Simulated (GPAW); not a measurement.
# AlP (F-43m) in GPAW: equation of state

How stiff is AlP in PBEsol, and what volume does it want? The cell is scaled to several volumes.

All numbers are computed with GPAW 26.7.0; they aren't measurements. Logs are shortened: lines on timing, memory, paths and dates and some standing lists are left out, and cuts for length are marked. The log counts tension as positive stress, the text compression.

## (1) Starting point

The structure is cubic, space group F-43m (No. 216). The conventional cell has a = 5.451 Å, b = 5.451 Å, c = 5.451 Å, α = 90.00°, β = 90.00°, γ = 90.00°. P (site symmetry -43m) has 4 Al at 2.36 Å as nearest neighbours. Around Al (site symmetry -43m) lie 4 P at 2.36 Å.

## (2) Equation of state, PBEsol

The input, run.py:

```python
from ase import Atoms
from ase.eos import EquationOfState
from ase.io import Trajectory
from ase.units import GPa
from gpaw import GPAW, PW, setup_paths

setup_paths.insert(0, '.')

atoms = Atoms(['P', 'Al'],
              cell=[[0.0, 2.7255, 2.7255],
                    [2.7255, 0.0, 2.7255],
                    [2.7255, 2.7255, 0.0]],
              scaled_positions=[[0.75, 0.75, 0.75],
                                [0.0, 0.0, 0.0]],
              pbc=True)

traj = Trajectory('eos.traj', 'w')
volumes, energies = [], []
for x in [0.94, 0.96, 0.98, 1.0, 1.02, 1.04, 1.06]:
    a = atoms.copy()
    a.set_cell(atoms.cell * x**(1 / 3), scale_atoms=True)
    calc = GPAW(mode=PW(600),
                xc='PBEsol',
                kpts={'size': (8, 8, 8), 'gamma': True},
                occupations={'name': 'fermi-dirac', 'width': 0.05},
                nbands=11,
                convergence={'density': 1e-05, 'energy': 1e-05},
                maxiter=150,
                txt=f'eos-{x:.2f}.txt')
    a.calc = calc
    energies.append(a.get_potential_energy(force_consistent=True))
    volumes.append(a.get_volume())
    p = -a.get_stress()[:3].mean() / GPa
    calc.write(f'eos-{x:.2f}.gpw')
    traj.write(a)
    print(f'{x:.2f} {volumes[-1]:10.4f} A^3 {energies[-1]:14.6f} eV {p:9.3f} GPa', flush=True)

v0, e0, B = EquationOfState(volumes, energies, eos='birchmurnaghan').fit()
print(f'V0 = {v0:.4f} A^3, E0 = {e0:.6f} eV, B0 = {B / GPa:.2f} GPa')
```

Potentials or basis: PAW data sets generated in the run's folder for this functional, pw.

On the command line:

```
> gpaw-setup -f PBEsol Al P
> OMP_NUM_THREADS=1 python run.py
```

Standard output:

```text
__  _  _
 | _ |_)|_||  |
 |__||  | ||/\| - 26.7.0

Input parameters:
  mode=PW(ecut=600.0),
  convergence={'density': 1e-05, 'energy': 1e-05},
  kpts=MonkhorstPack(size=(8, 8, 8), gamma=True),
  maxiter=150,
  nbands=11,
  occupations=Occupations(name='fermi-dirac', width=0.05),
  xc=XC(name='PBEsol')

Diagonalizing LCAO Hamiltonian
Converting LCAO to pw mode

                    P

       Al

Atoms  # Å, Bohr magnetons
|   | symbol |        x |        y |        z |    initial magnetic moments |
|---|--------|----------|----------|----------|-----------------------------|
| 0 |      P | 4.032997 | 4.032997 | 4.032997 | ( 0.0000,  0.0000,  0.0000) |
| 1 |     Al | 0.000000 | 0.000000 | 0.000000 | ( 0.0000,  0.0000,  0.0000) |

Unit cell  # Å
| periodic |        x |        y |        z |  lengths |    angles |
|----------|----------|----------|----------|----------|-----------|
|      yes | 0.000000 | 2.688664 | 2.688664 | 3.802346 | 60.000000 |
|      yes | 2.688664 | 0.000000 | 2.688664 | 3.802346 | 60.000000 |
|      yes | 2.688664 | 2.688664 | 0.000000 | 3.802346 | 60.000000 |

Number of symmetries: 24
Symmetry operations  # r_c * U_cc + t_c -> r_c
|    | kind |            matrix            |
|----|------|------------------------------|
|  0 |  E   |  1, 0, 0,  0, 1, 0,  0, 0, 1 |
|  1 |  σ   |  1, 0, 0,  0, 0, 1,  0, 1, 0 |
|  2 |  σ   |  1, 0,-1,  0, 1,-1,  0, 0,-1 |
|  3 |  C3  |  1, 0,-1,  0, 0,-1,  0, 1,-1 |
|  4 |  C3  |  1,-1, 0,  0,-1, 1,  0,-1, 0 |
|  5 |  σ   |  1,-1, 0,  0,-1, 0,  0,-1, 1 |
|  6 |  σ   |  0, 1, 0,  1, 0, 0,  0, 0, 1 |
|  7 |  C3  |  0, 1, 0,  0, 0, 1,  1, 0, 0 |
|  8 |  C2  |  0, 1,-1,  1, 0,-1,  0, 0,-1 |
|  9 |  S4  |  0, 1,-1,  0, 0,-1,  1, 0,-1 |
| 10 |  C3  |  0, 0, 1,  1, 0, 0,  0, 1, 0 |
| 11 |  σ   |  0, 0, 1,  0, 1, 0,  1, 0, 0 |
| 12 |  S4  |  0, 0,-1,  1, 0,-1,  0, 1,-1 |
| 13 |  C3  |  0, 0,-1,  0, 1,-1,  1, 0,-1 |
| 14 |  S4  |  0,-1, 1,  1,-1, 0,  0,-1, 0 |
| 15 |  C2  |  0,-1, 1,  0,-1, 0,  1,-1, 0 |
| 16 |  C3  |  0,-1, 0,  1,-1, 0,  0,-1, 1 |
| 17 |  S4  |  0,-1, 0,  0,-1, 1,  1,-1, 0 |
| 18 |  S4  | -1, 1, 0, -1, 0, 1, -1, 0, 0 |
| 19 |  C3  | -1, 1, 0, -1, 0, 0, -1, 0, 1 |
| 20 |  C3  | -1, 0, 1, -1, 1, 0, -1, 0, 0 |
| 21 |  S4  | -1, 0, 1, -1, 0, 0, -1, 1, 0 |
| 22 |  σ   | -1, 0, 0, -1, 1, 0, -1, 0, 1 |
| 23 |  C2  | -1, 0, 0, -1, 0, 1, -1, 1, 0 |

BZ-sampling:
  Number of BZ points: 512
  Number of IBZ points: 29

  Monkhorst-Pack size: [8, 8, 8]
  Monkhorst-Pack shift: [0.0625, 0.0625, 0.0625]

K-points  # in reciprocal-cell coordinates
|     |                                coordinates |     weight |
|-----|--------------------------------------------|------------|
|   0 | (  0.00000000,   0.00000000,   0.00000000) | 0.00195312 |
|   1 | (  0.12500000,   0.12500000,   0.00000000) | 0.01171875 |
|   2 | (  0.12500000,   0.12500000,   0.12500000) | 0.01562500 |
|   3 | (  0.25000000,   0.12500000,   0.12500000) | 0.02343750 |
|   4 | (  0.25000000,   0.25000000,   0.00000000) | 0.01171875 |
|   5 | (  0.25000000,   0.25000000,   0.12500000) | 0.04687500 |
|   6 | (  0.25000000,   0.25000000,   0.25000000) | 0.01562500 |
|   7 | (  0.37500000,   0.25000000,  -0.37500000) | 0.04687500 |
|   8 | (  0.37500000,   0.25000000,   0.12500000) | 0.04687500 |
|   9 | (  0.37500000,   0.25000000,   0.25000000) | 0.04687500 |
| ... |                                            |            |
|  28 | (  0.50000000,   0.50000000,   0.50000000) | 0.00781250 |

Plane wave coefficients: 1316
Cutoff: 600.0 eV

Spin-components: 1 (collinear spins)
Bands:           11
Projectors:      10
Spin-degeneracy: 2
Datatype:        complex128

Parallelization:
  kpt:    1
  domain: 1
  band:   1

Density:
  Valence electrons: 8.0
  Components: 1
  Grid points: [24 24 24]
  Charge: 0.0  # |e|

Potential:
  Grid points: [24 24 24]

species:
  P:
    name:    Phosphorus
    Z:       15.0
    valence: 5
    core:    10
    charge:  0.0  # [|e|]
    compensation charges:
      type: gauss
      rc: 0.30  # [Å]
      lmax: 2
    cutoffs:
      filter: 1.69  # [Å]
      core: 1.81  # [Å]
    projectors
    | kind |    occ | energy [eV] | rcut [Å] |
    |------|--------|-------------|----------|
    |   3s |  2.000 |     -13.916 |    0.953 |
    |   3p |  3.000 |      -5.479 |    0.953 |
    |    s |        |      13.296 |    0.953 |
    |    p |        |      21.732 |    0.953 |
    |    d |        |       0.000 |    0.953 |

    Using partial waves for P as LCAO basis

  Al:
    name:    Aluminium
    Z:       13.0
    valence: 3
    core:    10
    charge:  0.0  # [|e|]
    compensation charges:
      type: gauss
      rc: 0.34  # [Å]
      lmax: 2
    cutoffs:
      filter: 1.91  # [Å]
      core: 2.36  # [Å]
    projectors
    | kind |    occ | energy [eV] | rcut [Å] |
    |------|--------|-------------|----------|
    |   3s |  2.000 |      -7.715 |    1.085 |
    |   3p |  1.000 |      -2.689 |    1.085 |
    |    s |        |      19.497 |    1.085 |
    |    p |        |      24.522 |    1.085 |
    |    d |        |       0.000 |    1.085 |

    Using partial waves for Al as LCAO basis

Reference energy: -15877.019470  # eV

eigensolver:
[... 26 lines left out ...]
convergence criteria:
- Maximum integral of absolute [dens]ity change: 1e-05 electrons / valence electron
- Maximum [total energy] change in last 3 cyles: 1e-05 eV / valence electron
- Maximum integral of absolute [eigenst]ate change: 4e-08 eV^2 / valence electron
maximum number of iterations: 150

SCF iterations
|iter     | |      energy | eigst |  dens |
|---------|-|-------------|-------|-------|
|iter:   1| |  -11.210747 | -0.21 |       |
|iter:   2| |  -11.161628 | -2.37 | -0.78 |
|iter:   3| |  -10.930896 | -1.76 | -0.82 |
|iter:   4| |  -10.930029 | -3.28 | -1.51 |
|iter:   5| |  -10.930109 | -4.46 | -2.08 |
|iter:   6| |  -10.930121 | -5.98 | -2.78 |
|iter:   7| |  -10.930122c| -7.64c| -3.74 |
|iter:   8| |  -10.930122c| -7.49c| -4.19 |
|iter:   9| |  -10.930122c| -8.85c| -5.35c|

Converged in 9 steps
Energy contributions relative to reference atoms: (reference = -15877.019470)

Energy contributions:
  Kinetic:          19.156109
  Coulomb:         -16.565955
  Zero:             -0.023092
  External:          0.000000
  Xc:              -13.497183
  Entropy:          -0.000000
  Spinorbit:         0.000000
  ----------------------------
  Free energy:     -10.930122
  Extrapolated:    -10.930122

dipole moment: (-6.228267, -6.228267, -6.228267)  # |e|*Ang

Fermi level: 5.296
Eigenvalues  # (at kpt = [0.000, 0.000, 0.000])
| band index |      eig [eV] | occ [0-2] |
|------------|---------------|-----------|
|          0 |        -7.186 |     2.000 |
|          1 |         4.615 |     2.000 |
|          2 |         4.615 |     2.000 |
|          3 |         4.615 |     2.000 |
|          4 |         8.198 |     0.000 |
|          5 |         9.176 |     0.000 |
|          6 |         9.176 |     0.000 |
|          7 |         9.176 |     0.000 |
|          8 |        13.432 |     0.000 |
|          9 |        13.432 |     0.000 |
|         10 |        15.066 |     0.000 |

Gap: 1.344 eV
Transition (v -> c):
  (s=0, k=0, n=3, [0.00, 0.00, 0.00]) -> (s=0, k=24, n=4, [0.50, 0.50, 0.00])
Direct/indirect transitions are different
Direct gap: 3.566 eV
Transition at: (s=0, k=24, n=3, [0.50, 0.50, 0.00])

Stress tensor  # eV/Ang^3
|         x |         y |         z |
|-----------|-----------|-----------|
| -0.032543 |  0.000000 |  0.000000 |
|  0.000000 | -0.032543 | -0.000000 |
|  0.000000 | -0.000000 | -0.032543 |

# Writing to eos-0.96.gpw (mode='')
```

stdout:

```text
0.94    38.0624 A^3     -10.897817 eV     7.577 GPa
0.96    38.8723 A^3     -10.930122 eV     5.214 GPa
0.98    39.6821 A^3     -10.951061 eV     3.078 GPa
1.00    40.4919 A^3     -10.961732 eV     1.149 GPa
1.02    41.3018 A^3     -10.963125 eV    -0.595 GPa
1.04    42.1116 A^3     -10.956138 eV    -2.170 GPa
1.06    42.9215 A^3     -10.941581 eV    -3.593 GPa
V0 = 41.0228 A^3, E0 = -10.963634 eV, B0 = 86.89 GPa
```

Wall time 54 s (1 thread of Arm Neoverse V2, shared host); peak memory 0.21 GiB.

Results:

| Item | Value |
| --- | --- |
| Equilibrium volume | 20.51 Å³/atom |
| Bulk modulus | 87 GPa |
| Pressure derivative of the bulk modulus | 4.1 |

Energy against volume, from the lowest point:
| volume (Å³/atom) | energy (meV/atom) |
| --- | --- |
| 19.031 | 32.65 |
| 19.436 | 16.50 |
| 19.841 | 6.03 |
| 20.246 | 0.70 |
| 20.651 | 0.00 |
| 21.056 | 3.49 |
| 21.461 | 10.77 |

Zero-point motion and thermal expansion aren't in these numbers.
